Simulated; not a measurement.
Input and command of a calculation (plane waves; scalar-relativistic PAW potentials unless the input names others):

```yaml
crystal:
  lattice:
    - [2.7728652382, 1.6009144917, 5.0805384887]
    - [-2.7728652382, 1.6009144917, 5.0805384887]
    - [0.0, -3.2018289834, 5.0805384887]
  atoms:
    - { symbol: Cd, position: [0.3666804405, 0.3666804405, 0.3666804405] }
    - { symbol: Cd, position: [0.6333195595, 0.6333195595, 0.6333195595] }
    - { symbol: Sn, position: [0.1544284291, 0.1544284291, 0.1544284291] }
    - { symbol: Sn, position: [0.8455715709, 0.8455715709, 0.8455715709] }
    - { symbol: O, position: [0.0392561287, 0.7875823951, 0.4437014084] }
    - { symbol: O, position: [0.5562985916, 0.9607438713, 0.2124176049] }
    - { symbol: O, position: [0.2124176049, 0.5562985916, 0.9607438713] }
    - { symbol: O, position: [0.7875823951, 0.4437014084, 0.0392561287] }
    - { symbol: O, position: [0.4437014084, 0.0392561287, 0.7875823951] }
    - { symbol: O, position: [0.9607438713, 0.2124176049, 0.5562985916] }
basis:
  ecutwfc: 420
kpoints:
  mp_grid: { grid: [6, 6, 6] }
hamiltonian:
  xc: pbe
scf:
  occupations: { method: gaussian, width: 0.02 }
  max_iter: 50
output:
  forces: true
  eigenvalues: true
  stress: true
magnetization:
  spin_polarized: [1, 2]
```

```bash
dft run input.yaml --threads 4 --pin off --max-ram 9216MiB --backend cpu --events-out ev --progress --plain --runs-dir out
```

Question: What is wrong with this input?

Answer: The program refuses it, because of a value of the wrong type (magnetization.spin_polarized: not typed → [1, 2]). Without that key it is accepted.

Abridged log:
```
Error: YAML parse error: error: line 31 column 19: expected string scalar
  --> <input>:31:19
   |
29 |   stress: true
30 | magnetization:
31 |   spin_polarized: [1, 2]
   |                   ^ expected string scalar
```